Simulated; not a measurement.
## Zn$_{2}$SeS: distorted cells

Computed with DFT PBE, scalar-relativistic, plane waves, PAW.

Settings: cutoff 420 eV, Γ-centred mesh 8×8×6 on the computed 4-atom cell, Gaussian smearing of 0.02 eV; no spin polarisation.

Reference cell:

```yaml
crystal:
  lattice:
    - [3.90929, 0.00000, 0.00000]
    - [0.00000, 3.90929, 0.00000]
    - [0.00000, 0.00000, 5.52212]
  atoms:
    - { symbol: Zn, position: [0.50000, 0.00000, 0.76306] }
    - { symbol: Zn, position: [0.00000, 0.50000, 0.23694] }
    - { symbol: Se, position: [0.00000, 0.00000, 0.50000] }
    - { symbol: S, position: [0.50000, 0.50000, 0.00000] }
```

Each variant moves atoms of this cell by the vectors given, if any (Å), and then applies a symmetric strain (tensor components, Cartesian axes). The reference cell isn't relaxed at this level. Energies are per atom at zero smearing, counted from the lowest variant. Pressure is positive in compression.

1. strain (xx yy zz yz xz xy, %) -2.64 -3.11 -2.79 -0.50 0.10 -0.27; moves: Zn1 (0.002, -0.125, 0.015); Zn2 (0.074, -0.056, -0.296); Se3 (-0.041, -0.044, 0.287); S4 (-0.035, 0.226, -0.005)
2. strain (xx yy zz yz xz xy, %) -0.17 -0.17 1.33 0.00 0.00 0.00; moves: Zn1 (0.000, 0.000, -0.212); Zn2 (0.000, 0.000, 0.212)
3. strain (xx yy zz yz xz xy, %) -4.23 -1.04 -1.41 0.00 0.00 1.08; moves: Zn1 (0.000, 0.000, -0.355); Zn2 (0.000, 0.000, 0.149); Se3 (0.000, 0.000, 0.304); S4 (0.000, 0.000, -0.097)
4. strain (xx yy zz yz xz xy, %) -4.55 -4.55 -1.55 0.00 0.00 0.00; moves: Zn1 (0.000, 0.000, -0.354); Zn2 (0.000, 0.000, 0.354)
5. no strain; moves: S4 (0.121, 0.269, 0.231)

```tsv
result	ΔE (meV/atom)	P (GPa)	largest force (eV/Å)	gap on mesh (eV)
A	346.9	17.32	4.00	1.35
B	401.1	18.70	4.64	1.13
C	0.0	4.04	2.30	1.50
D	9.5	3.30	2.16	1.57
E	451.5	16.39	5.45	1.72
```

Task: Which variant gave which result?

Result: A is 1, B is 4, C is 5, D is 2, E is 3. The pressure falls as the cell grows: from the smallest volume to the largest the variants are 4, 1, 3, 5, 2.

Time and hardware: 5 timed runs behind this (PBE single point; inputs of 4 atoms) needed 23 to 74 s of wall time each (median 51 s), on one thread (processor not recorded). Launch command: `dft run input.yaml --threads 1 --pin off --max-ram 1331MiB --backend cpu --events-out ev --progress --plain --runs-dir out`. The program was a development build.
